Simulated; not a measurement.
What DFT gives for Li$_{4}$H$_{4}$Rh

```
Li H Rh
1.0
     0.00000    0.00000    4.07454
     3.13937   -3.13937    2.03727
     3.13937    3.13937   -2.03727
Li H Rh
4 4 1
Direct
  0.21100 0.18400 0.60600
  0.39500 0.39400 0.18400
  0.78900 0.81600 0.39400
  0.60500 0.60600 0.81600
  0.29200 0.77400 0.35800
  0.06600 0.64200 0.77400
  0.70800 0.22600 0.64200
  0.93400 0.35800 0.22600
  0.00000 0.00000 0.00000
```

The numbers come from plane-wave PAW DFT: PBE, no spin polarisation, 420 eV, 7×7×7 Γ-centred k points, fermi-dirac occupations (width 0.1 eV). Nothing was relaxed.

Q: Is the cell too large or too small?

A: The pressure is -4.2 GPa (compression positive), so with the atoms held at these fractions the cell would first shrink; the forces are large, so a full relaxation may end otherwise. The principal stresses -5.9, -5.9, -1.0 GPa differ, so its shape would change too.

Q: Is there a gap?

A: It is a metal, with about 1.7 states/eV a cell as the mean within 0.25 eV of the Fermi level, mostly Rh d (38 %), Li s (30 %) and H s (18 %).

Q: Is it stable against the elements?

A: -0.37 eV an atom against the elements' usual phases (free molecules for gases, crystals otherwise, with no correction for O₂ or N₂), so it is bound against them; other compounds may still compete. Relaxing would lower it.

Q: What do density and ELF say about some of the short contacts?

A: Li–H at 1.86 Å: least valence density 0.13 e/Å³ and ELF 0.04 there. H–Rh at 1.88 Å: least valence density 0.51 e/Å³ and ELF 0.40 there. These are pseudo-fields; inside the PAW spheres they differ from the all-electron ones.

Q: Which atom feels the largest force, and which way?

A: The largest is on H5 (and as large on other atoms): 0.99 eV/Å, components (-0.02, -0.99, 0.00). It makes 109° with the line to a nearest neighbour, Li2 at 1.86 Å.

Q: Give the Bader charges.

A: Bader charges in e: Li +0.84, H -0.62, Rh -0.90. In the mean Li gives up most and Rh takes most.

Origin: a database entry at a rescaled volume.

Run time: the run behind this (9 atoms in its input) took 51 s (wall time) on one thread (processor not recorded). The program was a development build.
